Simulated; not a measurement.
# AgCl: the change of energy above lowest point and pressure with volume scale

Free energy against uniform scaling of the volume at fixed shape and fractions; periodic cell, basis, potentials, k mesh and filling as listed. The results are calculated, by an electronic-structure code.

The cell before it is scaled or strained (space group Pm-3m, No. 221):
```
CELL_PARAMETERS angstrom
3.43400 0.00000 0.00000
0.00000 3.43400 0.00000
0.00000 0.00000 3.43400
ATOMIC_POSITIONS crystal
Ag 0.00000 0.00000 0.00000
Cl 0.50000 0.50000 0.50000
```

Settings of every row: functional PBEsol; dispersion none; potentials PAW; wave cutoff 435.38 eV; density cutoff 1741.5 eV; k mesh 5x5x5; k shift 0x0x0; occupations fixed; smearing width 0 eV; spin none.

Limits: minimum outside the range; the cell comes from a prototype or a list of computed structures and needn't be the stable phase.

```csv
row,volume scale,V (Å³/atom),energy above lowest point (meV/atom),pressure (GPa)
1,0.94,19.033,0,-1.7
2,0.96,19.438,?,?
3,0.98,19.843,14,-3.74
4,1,20.247,24.5,-4.55
5,1.02,20.652,36.9,-5.26
6,1.04,21.057,51,-5.87
7,1.06,21.462,66.5,-6.39
```

Question: what energy above lowest point and pressure should row 2 give?

Worked fit of energy above lowest point. Take u = (V_r/V)^(2/3) − 1 with V_r = 20.45 Å³ an atom, which is twice the finite (Eulerian) strain; such expansions in the strain, on which the Birch-Murnaghan equation of state is built, carry the rest volume and the bulk modulus. The shown rows have u = 0.04904, 0.02029, 0.00667, -0.00653, -0.01931, -0.03169. Least squares give energy above lowest point = 30.49 − 942.2 × u + 6284 × u² + 5097 × u³ meV/atom; a parabola predicts inner rows, each left out in turn, worse (root mean square 0.1 against 0.018 meV/atom). All shown rows lie on it to the printed digit. The withheld row has u = 0.03441, so the fit gives 30.49 − 942.2 × (0.03441) + 6284 × (0.03441)² + 5097 × (0.03441)³ = 5.7 meV/atom.

The calculation gave 5.7 meV/atom. The fit meets it to the printed digit.

Worked fit of pressure. Take u = (V_r/V)^(2/3) − 1 with V_r = 20.45 Å³ an atom, which is twice the finite (Eulerian) strain; such expansions in the strain, on which the Birch-Murnaghan equation of state is built, carry the rest volume and the bulk modulus. The shown rows have u = 0.04904, 0.02029, 0.00667, -0.00653, -0.01931, -0.03169. Least squares give pressure = −4.923 + 53.83 × u + 241.4 × u² GPa; a straight line predicts inner rows, each left out in turn, worse (root mean square 0.16 against 0.0081 GPa). The rows lie off it by 0.00, -0.01, 0.00, 0.00, 0.00, 0.00. The withheld row has u = 0.03441, so the fit gives −4.923 + 53.83 × (0.03441) + 241.4 × (0.03441)² = -2.78 GPa.

The calculation gave -2.79 GPa. The fit lies 0.01 GPa (0.21 % of the column's range) above it, one unit of the last digit.

Run times: 7 timed runs behind this (inputs of 2 atoms) needed 0.38 to 0.49 s of wall time each (median 0.39 s), on one thread (processor not recorded). The program was a development build.
